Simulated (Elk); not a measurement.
Crystal: BeSe.

```xyz
2
Lattice="0.0000 2.5350 2.5350 2.5350 0.0000 2.5350 2.5350 2.5350 0.0000" Properties=species:S:1:pos:R:3 pbc="T T T"
Se    3.8025    3.8025    3.8025
Be    0.0000    0.0000    0.0000
```

Base run:

```yaml
Program: Elk 11.2.3 (patched build)
Functional: PBE
Potentials_or_basis: APW+lo
rgkmax: 8
k_mesh: 9 × 9 × 9
Occupations: fermi-dirac, width 0.05 eV
Spin: no spin polarisation
```

Its results: band gap on the k mesh 2.62 eV, indirect (least direct gap 4.70 eV).

Problem. The run is repeated on the same cell with these changes: functional from PBE to LDA. What comes out?

Solution. Band gap on the k mesh 2.47 eV, indirect (least direct gap 4.49 eV).

Caveats: the mesh misses the band edges, which the band path finds closer together; some core charge leaks from the spheres.

Wall time of the runs with 2 atoms in the input: PBE band structure, 31 s; LDA band structure, 31 s. They ran on 2 threads of Arm Neoverse V1. Launch command: `OMP_NUM_THREADS=2 elk`. Each time covers all that its run computed. The hosts were shared with other jobs.
